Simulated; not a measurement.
TePb: O on a Te site

Computed with a plane-wave PAW code (scalar-relativistic, PAW set soft_2): PBEsol, no spin polarisation, 420 eV cutoff, k-mesh 2×2×2 shifted by half a step.

The relaxed host crystal (Kohn–Sham gap 0.65 eV):

```
Te Pb
1.0
     0.00000    3.22275    3.22275
     3.22275    0.00000    3.22275
     3.22275    3.22275    0.00000
Te Pb
1 1
Direct
  0.00000 0.00000 0.00000
  0.50000 0.50000 0.50000
```

Supercell of 32 atoms, rows of the matrix [[1,-3,1],[1,1,1],[-3,1,1]] times the cell vectors; O on a Te site at (0.000, 0.000, 0.000) in fractions of the cell above. Atoms are relaxed at the host's cell.

Distances from the O atom (Å), by shell of the perfect crystal:

```
shell  perfect crystal  relaxed, charge 0
 6 Pb             3.22               2.80
```

```json
{"charge": "0", "gap of the cell on the mesh (eV)": "0.83", "carriers": "none in the bands"}
```

On this mesh the host's own supercell has a gap of 1.67 eV.

Formation energy of the neutral defect: 0.57 eV, taking atoms from and to the elements' standard states (no corrections for gases), so it belongs to those chemical potentials alone.

Caveats: semilocal functionals make gaps too small, which shifts levels too; small supercell, so energies and levels can be off by tenths of an eV; the atoms kept the symmetry of the start, so a distorted state could lie lower; O is far smaller than the atom it replaces and is held at the site's centre by symmetry, which is probably a saddle, so distances and energy may not be the defect's.

Time and hardware: 4 of the runs behind this (inputs of 2 to 32 atoms) took 0.85 to 40 s of wall time each, on 8 threads of Arm Neoverse V2. For example: PBEsol cell relaxation (2 atoms), 1.2 s; PBEsol single point (32 atoms), 8.1 s; PBEsol relaxation (32 atoms), 40 s. Each time covers all that its run computed. The machines were shared, so the times are rough. The program was a development build.
